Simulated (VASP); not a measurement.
# K2S (Fm-3m) in VASP: a series of runs

The runs below take K2S through band structure, with HSE03, PBE0, PW91, PBE+TS.

Everything below comes from runs of VASP 6.6.1. Logs are shortened: lines on timing, memory, paths and dates and some standing lists are left out, and cuts for length are marked.

## Step 1: The structure

The structure is cubic, space group Fm-3m (No. 225). The conventional cell has a = 7.414 Å, b = 7.414 Å, c = 7.414 Å, α = 90.00°, β = 90.00°, γ = 90.00°. Around K (site symmetry -43m) lie 4 S at 3.21 Å. S (site symmetry m-3m) has 8 K at 3.21 Å as nearest neighbours.

The cell is a database's computed one.

## Step 2: Band structure, HSE03

The input, POSCAR:

```
K2S
1.0
    0.0000000000      3.7069394613      3.7069394613
    3.7069394613      0.0000000000      3.7069394613
    3.7069394613      3.7069394613      0.0000000000
K S
2 1
Direct
    0.2500000000      0.2500000000      0.2500000000
    0.7500000000      0.7500000000      0.7500000000
    0.0000000000      0.0000000000      0.0000000000
```

The input, INCAR.step1:

```
ALGO = Normal
EDIFF = 1E-5
ENCUT = 520
GGA = PE
ISIF = 2
ISMEAR = 0
KPAR = 4
LASPH = True
LCHARG = False
LREAL = False
LWAVE = True
NELM = 100
PREC = Accurate
SIGMA = 0.02
```

The input, INCAR.step2:

```
ALGO = Normal
EDIFF = 1E-7
ENCUT = 520
GGA = PE
HFSCREEN = 0.3
ISIF = 2
ISMEAR = 0
ISTART = 1
KPAR = 4
LASPH = True
LCHARG = False
LHFCALC = True
LREAL = False
LWAVE = False
NELM = 100
PREC = Accurate
PRECFOCK = Fast
SIGMA = 0.02
```

The input, KPOINTS:

```
k-points
0
Gamma
  4 4 4
```

The input, KPOINTS_OPT:

```
path GXWKGLUWLK,UX
10
line-mode
reciprocal
 0.0000000000  0.0000000000  0.0000000000  G
 0.5000000000  0.0000000000  0.5000000000  X

 0.5000000000  0.0000000000  0.5000000000  X
 0.5000000000  0.2500000000  0.7500000000  W

 0.5000000000  0.2500000000  0.7500000000  W
 0.3750000000  0.3750000000  0.7500000000  K

 0.3750000000  0.3750000000  0.7500000000  K
 0.0000000000  0.0000000000  0.0000000000  G

 0.0000000000  0.0000000000  0.0000000000  G
 0.5000000000  0.5000000000  0.5000000000  L

 0.5000000000  0.5000000000  0.5000000000  L
 0.6250000000  0.2500000000  0.6250000000  U

 0.6250000000  0.2500000000  0.6250000000  U
 0.5000000000  0.2500000000  0.7500000000  W

 0.5000000000  0.2500000000  0.7500000000  W
 0.5000000000  0.5000000000  0.5000000000  L

 0.5000000000  0.5000000000  0.5000000000  L
 0.3750000000  0.3750000000  0.7500000000  K

 0.6250000000  0.2500000000  0.6250000000  U
 0.5000000000  0.0000000000  0.5000000000  X
```

Potentials or basis: VASP PAW PBE potentials, release 64 (K_sv, S).

The run is started by

```console
$ cat potpaw_PBE.64/K_sv/POTCAR potpaw_PBE.64/S/POTCAR > POTCAR
$ cp INCAR.step1 INCAR
$ mpirun -np 4 vasp_std > vasp.out
$ cp INCAR.step2 INCAR
$ mpirun -np 4 vasp_std > vasp.out
```

OUTCAR:

```text
EDIFF = 1E-7
   ENCUT = 520
   GGA = PE
   HFSCREEN = 0.3
   ISIF = 2
   ISMEAR = 0
   ISTART = 1
   LASPH = True
   LHFCALC = True
   LREAL = False
   NELM = 100
   PREC = Accurate
   PRECFOCK = Fast

 ion  position               nearest neighbor table
   1  0.250  0.250  0.250-   3 3.21   3 3.21   3 3.21   3 3.21   2 3.71   2 3.71   2 3.71   2 3.71
                             2 3.71   2 3.71
   2  0.750  0.750  0.750-   3 3.21   3 3.21   3 3.21   3 3.21   1 3.71   1 3.71   1 3.71   1 3.71
                             1 3.71   1 3.71
   3  0.000  0.000  0.000-   1 3.21   2 3.21   2 3.21   2 3.21   2 3.21   1 3.21   1 3.21   1 3.21

  LATTYP: Found a face centered cubic cell.
 ALAT       =     7.4138789226

  Lattice vectors:

 A1 = (   0.0000000000,   3.7069394613,   3.7069394613)
 A2 = (   3.7069394613,   0.0000000000,   3.7069394613)
 A3 = (   3.7069394613,   3.7069394613,   0.0000000000)

Analysis of symmetry for initial positions (statically):
=====================================================================
 Subroutine PRICEL returns:
 Original cell was already a primitive cell.

 Routine SETGRP: Setting up the symmetry group for a
 face centered cubic supercell.

 Subroutine GETGRP returns: Found 48 space group operations
 (whereof 48 operations were pure point group operations)
 out of a pool of 48 trial point group operations.

The static configuration has the point symmetry O_h .

Analysis of symmetry for dynamics (positions and initial velocities):
=====================================================================
 Subroutine PRICEL returns:
 Original cell was already a primitive cell.

 Routine SETGRP: Setting up the symmetry group for a
 face centered cubic supercell.

 Subroutine GETGRP returns: Found 48 space group operations
 (whereof 48 operations were pure point group operations)
 out of a pool of 48 trial point group operations.

The dynamic configuration has the point symmetry O_h .

 Subroutine INISYM returns: Found 48 space group operations
 (whereof 48 operations are pure point group operations),
 and found     1 'primitive' translations

----------------------------------------------------------------------------------------

                                     Primitive cell

  volume of cell :     101.8771

  direct lattice vectors                    reciprocal lattice vectors
     0.000000000  3.706939461  3.706939461    -0.134882160  0.134882160  0.134882160
     3.706939461  0.000000000  3.706939461     0.134882160 -0.134882160  0.134882160
     3.706939461  3.706939461  0.000000000     0.134882160  0.134882160 -0.134882160

  length of vectors
     5.242404061  5.242404061  5.242404061     0.233622753  0.233622753  0.233622753

  position of ions in fractional coordinates (direct lattice)
     0.250000000  0.250000000  0.250000000
     0.750000000  0.750000000  0.750000000
     0.000000000  0.000000000  0.000000000

  ion indices of the primitive-cell ions
   primitive index   ion index
                 1           1
                 2           2
                 3           3

----------------------------------------------------------------------------------------

 KPOINTS: k-points

Automatic generation of k-mesh.
 Grid dimensions read from file:
 generate k-points for:    4    4    4

 Generating k-lattice:

  Cartesian coordinates                     Fractional coordinates (reciprocal lattice)
    -0.033720540  0.033720540  0.033720540     0.250000000  0.000000000  0.000000000
     0.033720540 -0.033720540  0.033720540     0.000000000  0.250000000  0.000000000
     0.033720540  0.033720540 -0.033720540     0.000000000  0.000000000  0.250000000

  Length of vectors
     0.058405688  0.058405688  0.058405688

  Shift w.r.t. Gamma in fractional coordinates (k-lattice)
     0.000000000  0.000000000  0.000000000

 Subroutine IBZKPT returns following result:
 ===========================================

 Found      8 irreducible k-points:

 Following reciprocal coordinates:
            Coordinates               Weight
  0.000000  0.000000  0.000000      1.000000
  0.250000  0.000000  0.000000      8.000000
  0.500000  0.000000  0.000000      4.000000
  0.250000  0.250000  0.000000      6.000000
  0.500000  0.250000  0.000000     24.000000
 -0.250000  0.250000  0.000000     12.000000
  0.500000  0.500000  0.000000      3.000000
 -0.250000  0.500000  0.250000      6.000000
   k-points           NKPTS =      8   k-points in BZ     NKDIM =     64   number of bands    NBANDS=     16
   number of dos      NEDOS =    301   number of ions     NIONS =      3
   total plane-waves  NPLWV =  64000
   dimension x,y,z NGX =    40 NGY =   40 NGZ =   40
   dimension x,y,z NGXF=    80 NGYF=   80 NGZF=   80
   ions per type =               2   1
   NGX,Y,Z   is equivalent  to a cutoff of  12.68, 12.68, 12.68 a.u.
   NGXF,Y,Z  is equivalent  to a cutoff of  25.37, 25.37, 25.37 a.u.
 SYSTEM =  unknown system
   PREC   = accura    normal or accurate (medium, high low for compatibility)
   ISTART =      1    job   : 0-new  1-cont  2-samecut
   ICHARG =      0    charge: 1-file 2-atom 10-const
   ISPIN  =      1    spin polarized calculation?
   LNONCOLLINEAR =      F non collinear calculations
   LSORBIT =      F    spin-orbit coupling
   LASPH  =      T    aspherical Exc in radial PAW
   ENCUT  =  520.0 eV  38.22 Ry    6.18 a.u.   9.75  9.75  9.75*2*pi/ulx,y,z
   NELM   =    100;   NELMIN=  2; NELMDL=  0     # of ELM steps
   EDIFF  = 0.1E-06   stopping-criterion for ELM
   LREAL  =      F    real-space projection
   EDIFFG = 0.1E-05   stopping-criterion for IOM
   NSW    =      0    number of steps for IOM
   IBRION =     -1    ionic relax: 0-MD 1-quasi-New 2-CG
   NFREE  =      0    steps in history (QN), initial steepest desc. (CG)
   ISIF   =      2    stress and relaxation
   ISYM   =      3    0-nonsym 1-usesym 2-fastsym
   POTIM  = 0.5000    time-step for ionic-motion
   TEBEG  =    0.0;   TEEND  =   0.0 temperature during run
   PSTRESS=    0.0 pullay stress
   NELECT =      24.0000    total number of electrons
   NUPDOWN=      -1.0000    fix difference up-down
   EMIN   =  10.00;   EMAX   =-10.00  energy-range for DOS
   EFERMI =   0.00;   METHOD = LEGACY
   ISMEAR =     0;   SIGMA  =   0.02  broadening in eV -4-tet -1-fermi 0-gaus
   EFERMI_NEDOS =   21; number of points for ismear=-14 and -15
   IALGO  =     38    algorithm
   IMIX   =      1    mixing-type and parameters
     AMIX     =   0.40;   BMIX     =  1.00
     AMIX_MAG =   1.60;   BMIX_MAG =  1.00
  volume/ion in A,a.u.               =      33.96       229.17
  Fermi-wavevector in a.u.,A,eV,Ry     =   1.011082  1.910668 13.909059  1.022287
  Thomas-Fermi vector in A             =   2.144110
   LORBIT       =      0    0 simple, 1 ext, 2 COOP (PROOUT), +10 PAW based schemes
   GGA     = PE    functional components
   LHFCALC =     T    Hartree Fock is set to
   PRECFOCK=fast      Normal, Fast or Accurate (Low or Medium for compatibility)
   ENCUT4O =  -1.0   cutoff for four orbital integrals eV
   NKREDX  =     1    reduce k-point grid by
   NKREDY  =     1    reduce k-point grid by
   NKREDZ  =     1    reduce k-point grid by
   AEXX    =    0.2500 exact exchange contribution
   HFSCREEN=    0.3000 screening length (either q_TF or 0.3 A-1)
   HFSCREENC=   0.3000 screening length for correlation (either q_TF or 0.3 A-1)
   ENCUTFOCK=  -1.0 apply spherical cutoff to Coloumb kernel
   IVDW    =     0    specifies the selected vdW correction
   LEPSILON=     F    determine dielectric tensor
   LRPA    =     F    only Hartree local field effects (RPA)
 non-spin polarized calculation
 Gauss-broadening in eV      SIGMA  =   0.02
  energy-cutoff  :      520.00
  volume of cell :      101.88
 maximum number of plane-waves:      2778
 NGX is ok and might be reduce to    40
  NGX = 24; NGY = 24; NGZ = 24

 number of electron      23.9999997 magnetization

 Free energy of the ion-electron system (eV)
  ---------------------------------------------------
  ext. energy  EPLUGINS =         0.00000000
  ---------------------------------------------------
  free energy    TOTEN  =       -10.56889383 eV

  energy without entropy =      -10.56889383  energy(sigma->0) =      -10.56889383

 E-fermi :  -0.8079     XC(G=0):  -6.2731

 val. band max:       -0.9133953180   @ k =   0.5000   0.5000   0.0000
 cond. band min:       2.1811164544   @ k =   0.0000   0.0000   0.0000
 fundamental gap:      3.0945117723
 Fermi energy:        -0.8079498375

 k-point     1 :       0.0000    0.0000    0.0000
  band No.  band energies     occupation
      1     -32.4354      2.00000
      2     -32.3521      2.00000
      3     -14.6892      2.00000
      4     -14.6892      2.00000
      5     -14.6892      2.00000
      6     -14.4522      2.00000
[... 8 lines left out ...]
     15       5.5246      0.00000
     16       7.5698      0.00000

 k-point     2 :       0.2500    0.0000    0.0000
  band No.  band energies     occupation
      1     -32.4226      2.00000
      2     -32.3637      2.00000
      3     -14.6823      2.00000
      4     -14.6588      2.00000
      5     -14.6588      2.00000
      6     -14.5403      2.00000
[... 8 lines left out ...]
     15       5.5933      0.00000
     16       6.4587      0.00000

 k-point     3 :       0.5000    0.0000    0.0000
  band No.  band energies     occupation
      1     -32.3927      2.00000
      2     -32.3926      2.00000
      3     -14.6977      2.00000
      4     -14.5988      2.00000
      5     -14.5855      2.00000
      6     -14.5855      2.00000
[... 8 lines left out ...]
     15       5.7868      0.00000
     16       5.7868      0.00000

 k-point     4 :       0.2500    0.2500    0.0000
  band No.  band energies     occupation
      1     -32.4207      2.00000
      2     -32.3652      2.00000
      3     -14.7220      2.00000
      4     -14.7220      2.00000
      5     -14.6942      2.00000
      6     -14.5387      2.00000
[... 8 lines left out ...]
     15       6.0272      0.00000
     16       6.5198      0.00000

 k-point     5 :       0.5000    0.2500    0.0000
  band No.  band energies     occupation
      1     -32.4022      2.00000
      2     -32.3826      2.00000
      3     -14.8318      2.00000
      4     -14.7138      2.00000
      5     -14.7019      2.00000
      6     -14.4743      2.00000
[... 8 lines left out ...]
     15       5.8914      0.00000
     16       6.3366      0.00000

 k-point     6 :      -0.2500    0.2500    0.0000
  band No.  band energies     occupation
      1     -32.4065      2.00000
      2     -32.3787      2.00000
      3     -14.7963      2.00000
      4     -14.6597      2.00000
      5     -14.6046      2.00000
      6     -14.5733      2.00000
[... 8 lines left out ...]
     15       5.7744      0.00000
     16       6.4931      0.00000

 k-point     7 :       0.5000    0.5000    0.0000
  band No.  band energies     occupation
      1     -32.4060      2.00000
      2     -32.3783      2.00000
      3     -14.9137      2.00000
      4     -14.7542      2.00000
      5     -14.7542      2.00000
      6     -14.4145      2.00000
[... 8 lines left out ...]
     15       6.6197      0.00000
     16       6.8107      0.00000

 k-point     8 :      -0.2500    0.5000    0.2500
  band No.  band energies     occupation
      1     -32.3922      2.00000
      2     -32.3922      2.00000
      3     -14.8893      2.00000
      4     -14.7803      2.00000
      5     -14.5876      2.00000
      6     -14.5876      2.00000
[... 8 lines left out ...]
     15       5.7788      0.00000
     16       6.6859      0.00000

------------------------ aborting loop because EDIFF is reached ----------------------------------------

  FORCE on cell =-STRESS in cart. coord.  units (eV):
  Direction    XX          YY          ZZ          XY          YZ          ZX
  --------------------------------------------------------------------------------------
  -------------------------------------------------------------------------------------
  Total        0.0806407      0.0806407      0.0806407     -0.0000000      0.0000000     -0.0000000
  in kB        1.2682016      1.2682016      1.2682016     -0.0000000      0.0000000     -0.0000000
  external PRESSURE =       1.2682016 kB  Pullay stress =       0.0000000 kB

 VOLUME and BASIS-vectors are now :
 -----------------------------------------------------------------------------
  energy-cutoff  :      520.00
  volume of cell :      101.88
      direct lattice vectors                 reciprocal lattice vectors
     0.000000000  3.706939461  3.706939461    -0.134882160  0.134882160  0.134882160
     3.706939461  0.000000000  3.706939461     0.134882160 -0.134882160  0.134882160
     3.706939461  3.706939461  0.000000000     0.134882160  0.134882160 -0.134882160

 POSITION                                       TOTAL-FORCE (eV/Angst)
 -----------------------------------------------------------------------------------
      1.85347      1.85347      1.85347        -0.000000     -0.000000     -0.000000
      5.56041      5.56041      5.56041         0.000000      0.000000      0.000000
      0.00000      0.00000      0.00000         0.000000     -0.000000     -0.000000
 -----------------------------------------------------------------------------------
    total drift:                                0.000003      0.000003      0.000003

  FREE ENERGIE OF THE ION-ELECTRON SYSTEM (eV)
  ---------------------------------------------------
  free  energy   TOTEN  =       -10.5688938300 eV

  energy  without entropy=      -10.5688938300  energy(sigma->0) =      -10.56889383
```

Run time: 15 min. Hardware: 4 MPI ranks of Intel Xeon Platinum 8488C (Sapphire Rapids), shared host; peak memory 0.37 GiB.

What came out:

* Free energy: -10.5689 eV
* Pressure: 0.1 GPa
* Band gap on the k mesh: 3.09 eV, indirect (least direct gap 3.28 eV)
* Band gap along the path: 3.09 eV, indirect (least direct gap 3.28 eV)

Levels at the corners of the path, in eV from the valence-band top:
| point | band 8 | band 9 | band 10 | band 11 | band 12 | band 13 | band 14 | band 15 | band 16 |
| --- | --- | --- | --- | --- | --- | --- | --- | --- | --- |
| Γ | -13.54 | -10.56 | -0.18 | -0.18 | -0.18 | 3.09 | 6.44 | 6.44 | 8.48 |
| X | -13.47 | -10.28 | -0.75 | 0.00 | 0.00 | 4.23 | 6.20 | 7.53 | 7.73 |
| X | -13.47 | -10.28 | -0.75 | 0.00 | 0.00 | 4.23 | 6.20 | 7.53 | 7.72 |
| W | -13.48 | -10.28 | -0.38 | -0.38 | -0.02 | 4.46 | 6.69 | 6.69 | 7.60 |
| W | -13.48 | -10.28 | -0.38 | -0.38 | -0.02 | 4.46 | 6.69 | 6.69 | 7.60 |
| K | -13.48 | -10.28 | -0.55 | -0.21 | -0.01 | 4.47 | 6.35 | 7.24 | 7.63 |
| K | -13.48 | -10.28 | -0.55 | -0.21 | -0.01 | 4.47 | 6.35 | 7.23 | 7.63 |
| Γ | -13.54 | -10.56 | -0.18 | -0.18 | -0.18 | 3.09 | 6.44 | 6.44 | 8.48 |
| Γ | -13.54 | -10.56 | -0.18 | -0.18 | -0.18 | 3.09 | 6.44 | 6.44 | 8.48 |
| L | -13.66 | -10.33 | -0.62 | -0.06 | -0.06 | 5.49 | 5.82 | 6.70 | 6.70 |
| L | -13.66 | -10.33 | -0.62 | -0.06 | -0.06 | 5.49 | 5.82 | 6.70 | 6.70 |
| U | -13.48 | -10.28 | -0.55 | -0.21 | -0.01 | 4.47 | 6.35 | 7.23 | 7.63 |
| U | -13.48 | -10.28 | -0.55 | -0.21 | -0.01 | 4.47 | 6.35 | 7.23 | 7.64 |
| W | -13.48 | -10.28 | -0.38 | -0.38 | -0.02 | 4.46 | 6.69 | 6.69 | 7.60 |
| W | -13.48 | -10.28 | -0.38 | -0.38 | -0.02 | 4.46 | 6.69 | 6.69 | 7.60 |
| L | -13.66 | -10.33 | -0.62 | -0.06 | -0.06 | 5.49 | 5.82 | 6.70 | 6.70 |
| L | -13.66 | -10.33 | -0.62 | -0.06 | -0.06 | 5.49 | 5.82 | 6.70 | 6.70 |
| K | -13.48 | -10.28 | -0.55 | -0.21 | -0.01 | 4.47 | 6.35 | 7.27 | 7.70 |
| U | -13.48 | -10.28 | -0.55 | -0.21 | -0.01 | 4.47 | 6.35 | 7.23 | 7.63 |
| X | -13.47 | -10.28 | -0.75 | 0.00 | 0.00 | 4.23 | 6.20 | 7.53 | 7.72 |

Caveat: the PAW data sets were made with another functional, which shifts forces and pressure a little.

[end of part 1 of 2]
